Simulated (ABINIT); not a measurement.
Crystal: MnSe.

```
CELL_PARAMETERS angstrom
0.00000 2.91000 2.91000
2.91000 0.00000 2.91000
2.91000 2.91000 0.00000
ATOMIC_POSITIONS crystal
Se 0.75000 0.75000 0.75000
Mn 0.00000 0.00000 0.00000
```

Program: ABINIT 10.8.3 (patched build). Alike in all runs: spin collinear, ferromagnetic start; cell as given; smearing fermi-dirac 0.05 eV. Hardware: 1 thread of Arm Neoverse V2, on a shared host.

Q: Order these runs on this cell by their wall time, lowest first.
A. task single point; level PBEsol; potentials or basis PseudoDojo NC SR PBEsol v0.4.1 standard; k mesh 6 × 6 × 6; cutoff (eV) 1143
B. task optical spectrum; level LDA; potentials or basis PseudoDojo NC SR LDA v0.4.1 standard; k mesh 6 × 6 × 6, with 4 shifts; cutoff (eV) 1252; bands in the sums 28; broadening (eV) 0.15; scissor shift (eV) 0; tensor components [11]
C. task single point; level LDA; potentials or basis PseudoDojo NC SR LDA v0.4.1 standard; k mesh 6 × 6 × 6; cutoff (eV) 1252

A: A (46 s), C (150 s), B (750 s).

Caveats: a cell with one magnetic atom can't hold antiferromagnetic order, which such compounds often take; the intraband (Drude) term is left out (some runs); spectra need much finer meshes, so this one isn't converged (some runs); Libxc's GGAs can fail where the two spin gradients oppose each other (some runs).

Not every run made on this cell is shown here.
